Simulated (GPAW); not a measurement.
# TiTeSe (P3m1) in GPAW: single point with LDA

Aim: the single point of TiTeSe with LDA.

All numbers are computed with GPAW 26.7.0; they aren't measurements. Logs are shortened: lines on timing, memory, paths and dates and some standing lists are left out, and cuts for length are marked. The log counts tension as positive stress, the text compression.

### 1 The crystal as given

It takes space group P3m1 (No. 156, trigonal). The conventional cell has a = 3.685 Å, b = 3.685 Å, c = 6.635 Å, α = 90.00°, β = 90.00°, γ = 120.00°. Te (site symmetry 3m) is surrounded by 3 Ti at 2.79 Å. Se (site symmetry 3m) is surrounded by 3 Ti at 2.54 Å. Ti (site symmetry 3m) is surrounded by 3 Se at 2.54 Å and 3 Te at 2.79 Å.

The cell comes from a database or a generator and needn't be the stable form of this composition.

### 2 Single point, LDA

The input, run.py:

```python
from ase import Atoms
from ase.dft.bandgap import bandgap
from ase.io import write
from ase.units import GPa
from gpaw import GPAW, PW

atoms = Atoms(['Te', 'Se', 'Ti'],
              cell=[[3.6851279116, 0.0, 0.0],
                    [-1.8425639558, 3.1914143876, 0.0],
                    [0.0, 0.0, 6.6347506049]],
              scaled_positions=[[0.6666666667, 0.3333333333, 0.25166794],
                                [0.3333333333, 0.6666666667, 0.76961768],
                                [0.0, 0.0, 0.97871539]],
              pbc=True)

calc = GPAW(mode=PW(450),
            xc='LDA',
            kpts={'size': (7, 7, 4), 'gamma': True},
            occupations={'name': 'fermi-dirac', 'width': 0.05},
            nbands=24,
            maxiter=120,
            txt='gpaw.txt')
atoms.calc = calc
energy = atoms.get_potential_energy()
forces = atoms.get_forces()
stress = atoms.get_stress()
calc.write('gs.gpw')
write('result.traj', atoms)
print(f'Energy: {energy:.6f} eV')
print('Forces (eV/A):')
print(forces.round(4))
print('Stress (GPa):', (stress / GPa).round(3))
print('Fermi level:', round(calc.get_fermi_level(), 4), 'eV')
print(f'Gap: {bandgap(calc)[0]:.4f} eV, direct: {bandgap(calc, direct=True)[0]:.4f} eV')
```

Potentials or basis: the program's PAW data sets (release 1.2.1) made for this functional, pw.

Started as:

```console
$ OMP_NUM_THREADS=1 python run.py
```

gpaw.txt:

```text
__  _  _
 | _ |_)|_||  |
 |__||  | ||/\| - 26.7.0

Input parameters:
  mode=PW(ecut=450.00000000000006),
  kpts=MonkhorstPack(size=(7, 7, 4), gamma=True),
  maxiter=120,
  nbands=24,
  occupations=Occupations(name='fermi-dirac', width=0.05),
  xc=XC(name='LDA')

Diagonalizing LCAO Hamiltonian
Converting LCAO to pw mode

       Ti
        Se

            Te

Atoms  # Å, Bohr magnetons
|   | symbol |         x |        y |        z |    initial magnetic moments |
|---|--------|-----------|----------|----------|-----------------------------|
| 0 |     Te |  1.842564 | 1.063805 | 1.669754 | ( 0.0000,  0.0000,  0.0000) |
| 1 |     Se | -0.000000 | 2.127610 | 5.106221 | ( 0.0000,  0.0000,  0.0000) |
| 2 |     Ti |  0.000000 | 0.000000 | 6.493533 | ( 0.0000,  0.0000,  0.0000) |

Unit cell  # Å
| periodic |         x |        y |        z |  lengths |     angles |
|----------|-----------|----------|----------|----------|------------|
|      yes |  3.685128 | 0.000000 | 0.000000 | 3.685128 |  90.000000 |
|      yes | -1.842564 | 3.191414 | 0.000000 | 3.685128 |  90.000000 |
|      yes |  0.000000 | 0.000000 | 6.634751 | 6.634751 | 120.000000 |

Number of symmetries: 6
Symmetry operations  # r_c * U_cc + t_c -> r_c
|   | kind |            matrix            |
|---|------|------------------------------|
| 0 |  σ   |  1, 1, 0,  0,-1, 0,  0, 0, 1 |
| 1 |  E   |  1, 0, 0,  0, 1, 0,  0, 0, 1 |
| 2 |  C3  |  0, 1, 0, -1,-1, 0,  0, 0, 1 |
| 3 |  σ   |  0,-1, 0, -1, 0, 0,  0, 0, 1 |
| 4 |  σ   | -1, 0, 0,  1, 1, 0,  0, 0, 1 |
| 5 |  C3  | -1,-1, 0,  1, 0, 0,  0, 0, 1 |

BZ-sampling:
  Number of BZ points: 196
  Number of IBZ points: 28

  Monkhorst-Pack size: [7, 7, 4]
  Monkhorst-Pack shift: [0.0, 0.0, 0.125]

K-points  # in reciprocal-cell coordinates
|     |                                coordinates |     weight |
|-----|--------------------------------------------|------------|
|   0 | (  0.00000000,   0.00000000,   0.00000000) | 0.00510204 |
|   1 | (  0.00000000,   0.00000000,   0.25000000) | 0.01020408 |
|   2 | (  0.00000000,   0.00000000,   0.50000000) | 0.00510204 |
|   3 | (  0.14285714,   0.00000000,  -0.25000000) | 0.03061224 |
|   4 | (  0.14285714,   0.00000000,   0.00000000) | 0.03061224 |
|   5 | (  0.14285714,   0.00000000,   0.25000000) | 0.03061224 |
|   6 | (  0.14285714,   0.00000000,   0.50000000) | 0.03061224 |
|   7 | (  0.28571429,  -0.14285714,   0.00000000) | 0.03061224 |
|   8 | (  0.28571429,  -0.14285714,   0.25000000) | 0.06122449 |
|   9 | (  0.28571429,  -0.14285714,   0.50000000) | 0.03061224 |
| ... |                                            |            |
|  27 | (  0.42857143,   0.42857143,   0.50000000) | 0.03061224 |

Plane wave coefficients: 1706
Cutoff: 450.00000000000006 eV

Spin-components: 1 (collinear spins)
Bands:           24
Projectors:      16
Spin-degeneracy: 2
Datatype:        complex128

Parallelization:
  kpt:    1
  domain: 1
  band:   1

Density:
  Valence electrons: 24.0
  Components: 1
  Grid points: [20 20 35]
  Charge: 0.0  # |e|

Potential:
  Grid points: [20 20 35]

species:
  Te:
    name:    Tellurium
    Z:       52.0
    valence: 6
    core:    46
    charge:  0.0  # [|e|]
    compensation charges:
      type: gauss
      rc: 0.36  # [Å]
      lmax: 2
    cutoffs:
      filter: 2.09  # [Å]
      core: 3.17  # [Å]
    projectors
    | kind |    occ | energy [eV] | rcut [Å] |
    |------|--------|-------------|----------|
    |   5s |  2.000 |     -15.337 |    1.180 |
    |   5p |  4.000 |      -6.113 |    1.196 |
    |    s |        |      11.875 |    1.180 |
    |    p |        |      21.098 |    1.196 |
    |    d |        |       0.000 |    1.238 |

    Using partial waves for Te as LCAO basis

  Se:
    name:    Selenium
    Z:       34.0
    valence: 6
    core:    28
    charge:  0.0  # [|e|]
    compensation charges:
      type: gauss
      rc: 0.27  # [Å]
      lmax: 2
    cutoffs:
      filter: 1.77  # [Å]
      core: 2.67  # [Å]
    projectors
    | kind |    occ | energy [eV] | rcut [Å] |
    |------|--------|-------------|----------|
    |   4s |  2.000 |     -17.472 |    0.847 |
    |   4p |  4.000 |      -6.656 |    1.005 |
    |    s |        |       9.739 |    0.847 |
    |    p |        |      20.555 |    1.005 |
    |    d |        |       0.000 |    0.847 |

    Using partial waves for Se as LCAO basis

  Ti:
    name:    Titanium
    Z:       22.0
    valence: 12
    core:    10
    charge:  0.0  # [|e|]
    compensation charges:
      type: gauss
      rc: 0.38  # [Å]
      lmax: 2
    cutoffs:
      filter: 2.23  # [Å]
      core: 1.02  # [Å]
    projectors
    | kind |    occ | energy [eV] | rcut [Å] |
    |------|--------|-------------|----------|
    |   3s |  2.000 |     -62.257 |    1.270 |
    |   4s |  2.000 |      -4.593 |    1.270 |
    |   3p |  6.000 |     -38.791 |    1.058 |
    |   4p |  0.000 |      -1.536 |    1.058 |
    |   3d |  2.000 |      -4.463 |    1.058 |
    |    d |        |      22.748 |    1.058 |

    Using partial waves for Ti as LCAO basis

Reference energy: -273828.618843  # eV

eigensolver:
  PPCG
  Converge bands: occupied
  niter=2

density mixing:
  MSR1-Mixer
  Pratt-step length: 0.05
  Maximum mixing coefficient: 0.75
  Old densities: 10
  SVD Regularization: 0.005
  Good broyden scale: 1.0
  Trust region scale: 1.0
  Backstep threshold: 4.0
  History deletion threshold: 6.0
  Fourier metric: weight=20.0, sigma=0.015

occupation numbers:
  Fermi-Dirac:
    width: 0.0500  # eV

poisson solver:
  ecut: 3600.0000000000005  # eV

xc functional:
  name: None

convergence criteria:
- Maximum [total energy] change in last 3 cyles: 0.0005 eV / valence electron
- Maximum integral of absolute [dens]ity change: 0.0001 electrons / valence electron
- Maximum integral of absolute [eigenst]ate change: 4e-08 eV^2 / valence electron
maximum number of iterations: 120

SCF iterations
|iter     | |      energy | eigst |  dens |
|---------|-|-------------|-------|-------|
|iter:   1| |  -18.492374 | -0.11 |       |
|iter:   2| |  -18.419165 | -2.41 | -1.18 |
|iter:   3| |  -18.236660 | -2.10 | -1.23 |
|iter:   4| |  -18.203852 | -2.49 | -1.50 |
|iter:   5| |  -18.179202 | -3.25 | -1.68 |
|iter:   6| |  -18.178680 | -3.90 | -2.15 |
|iter:   7| |  -18.178546c| -4.84 | -2.80 |
|iter:   8| |  -18.178509c| -5.41 | -3.12 |
|iter:   9| |  -18.178506c| -6.85 | -3.87 |
|iter:  10| |  -18.178506c| -7.91c| -4.50c|

Converged in 10 steps
Energy contributions relative to reference atoms: (reference = -273828.618843)

Energy contributions:
  Kinetic:          20.187386
  Coulomb:         -21.601213
  Zero:              0.061965
  External:          0.000000
  Xc:              -16.822339
  Entropy:          -0.008609
  Spinorbit:         0.000000
  ----------------------------
  Free energy:     -18.182811
  Extrapolated:    -18.178506

dipole moment: (-4.828153, -10.820483, 17.597814)  # |e|*Ang

Fermi level: 5.429
Eigenvalues  # (at kpt = [0.000, 0.000, 0.000])
| band index |      eig [eV] | occ [0-2] |
|------------|---------------|-----------|
|          0 |       -51.564 |     2.000 |
|        ... |               |           |
|          2 |       -28.124 |     2.000 |
|          3 |       -28.097 |     2.000 |
|          4 |        -8.006 |     2.000 |
|          5 |        -6.077 |     2.000 |
|          6 |         0.485 |     2.000 |
|          7 |         3.111 |     2.000 |
[... 8 lines left out ...]
|         16 |         8.781 |     0.000 |
|         17 |         9.935 |     0.000 |
|        ... |               |           |
|         23 |        16.544 |     0.000 |

No gap
No difference between direct/indirect transitions

Forces  # eV/Ang
|       x |       y |        z |
|---------|---------|----------|
| 0.00000 | 0.00000 | -0.19151 |  # Te   0
| 0.00000 | 0.00000 |  0.29154 |  # Se   1
| 0.00000 | 0.00000 | -0.10052 |  # Ti   2

Stress tensor  # eV/Ang^3
|         x |         y |         z |
|-----------|-----------|-----------|
|  0.033510 | -0.000000 | -0.000000 |
| -0.000000 |  0.033510 | -0.000000 |
| -0.000000 | -0.000000 |  0.023744 |

# Writing to gs.gpw (mode='')
```

It took 9.2 s on 1 thread of AMD EPYC 9R45 (Zen 5), shared host; peak memory 0.17 GiB.

Results:

- Free energy: -18.1828 eV
- Pressure: -4.8 GPa
- Largest force: 0.292 eV/Å
- Band gap on the k mesh: none (metal or under the smearing width)

Forces on the atoms (eV/Å):
```
Te   0.000  0.000 -0.192
Se   0.000  0.000  0.292
Ti   0.000  0.000 -0.101
```

Stress tensor (GPa, compression positive):
```
-5.37  0.00  0.00
 0.00 -5.37  0.00
 0.00  0.00 -3.80
```

Levels at points of the mesh, in eV from the Fermi level:
| k point | band 10 | band 11 | band 12 | band 13 | band 14 | band 15 |
| --- | --- | --- | --- | --- | --- | --- |
| (0.00, 0.00, 0.00) | -0.46 | 0.34 | 0.34 | 0.83 | 0.92 | 0.92 |
| (0.00, 0.00, 0.50) | -2.30 | 0.34 | 0.34 | 0.81 | 0.81 | 1.08 |

Caveat: the cutoff is short for stress and forces, so pressures can be off by a GPa or more. Spin-orbit coupling is left out, which matters for the levels of Te.
